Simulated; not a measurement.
WN2 (started from an entry of an open crystallographic database), relaxed with r2SCAN+rVV10, was run under altered settings. All numbers are computed, without spin polarisation but where a row says otherwise.

```xyz
3
Lattice="1.5021 0.8673 4.7387 -1.5021 0.8673 4.7387 0.0000 -1.7345 4.7387" Properties=species:S:1:pos:R:3 pbc="T T T"
W     0.0000    0.0000    0.0000
N     0.0000    0.0000    3.7117
N     0.0000    0.0000   10.5044
```

The base run's other keys:
```yaml
kpoints:
  mp_grid: { grid: [4, 4, 4] }
hamiltonian:
  xc: hse06
scf:
  occupations: { method: fixed }
  n_extra_bands: 4
```

It takes 22 iterations with 693 plane waves at 420 eV and 13 k points, and leaves a mean stress of -1.51 GPa. The gap over this mesh is 0.937 eV. It ran on 4 threads of Arm Neoverse N1, with other jobs on the host.

Outcomes, with energy and stress as changes against the base:
```
                                  setting    outcome  ΔF (meV/atom)  Δ mean stress (GPa)  gap on the mesh (eV)  iterations  wall time
    PBE hybrid, exx coeff 0.4, unscreened  converged              –                 -4.7                 2.576          25       12 s
PBE hybrid, exx coeff 0.15, omega 0.1 1/Å  converged              –                 +3.0                 0.831          20       10 s
   PBE hybrid, exx coeff 0.05, unscreened  converged              –                 +6.6                 0.514          13      8.9 s
 PBE hybrid, exx coeff 0.3, omega 0.3 1/Å  converged              –                 -1.0                 0.870          23       12 s
          kpoints.mp_grid.grid: [5, 5, 5]  converged            -34                 -0.4                 0.868          18       17 s
```
A dash marks a value that wasn't obtained or can't be compared. Stress is positive in compression. The base took 11 s.

- PBE hybrid, exx coeff 0.4, unscreened. That is 40 % exact exchange, at all ranges, against HSE06's 25 % screened at 0.208 1/Å. The mean stress moves by -4.7 GPa and the gap on the mesh by +1.639 eV (to 2.576). Totals of different functionals aren't comparable.
- PBE hybrid, exx coeff 0.15, omega 0.1 1/Å. That is 15 % exact exchange, screened with ω = 0.1 1/Å, against HSE06's 25 % screened at 0.208 1/Å. The mean stress moves by +3.0 GPa and the gap on the mesh by -0.106 eV (to 0.831). Totals of different functionals aren't comparable. The program warns that on this mesh the truncation of the exchange isn't bounded, so part of the change can be an error of the mesh.
- PBE hybrid, exx coeff 0.05, unscreened. That is 5 % exact exchange, at all ranges, against HSE06's 25 % screened at 0.208 1/Å. The mean stress moves by +6.6 GPa and the gap on the mesh by -0.423 eV (to 0.514). Totals of different functionals aren't comparable.
- kpoints.mp_grid.grid: [5, 5, 5]. The free energy moves by -34 meV an atom, the mean stress by -0.4 GPa and the gap on the mesh by -0.068 eV (to 0.868). The difference shows how far the base mesh is converged.

Spin-orbit coupling is left out, which matters wherever the heavy atoms make up the band edges.

The program warns that its thresholds are loose for a hybrid's stress.

The meshes of the hybrids are coarse, so their gaps aren't converged to the digits shown.
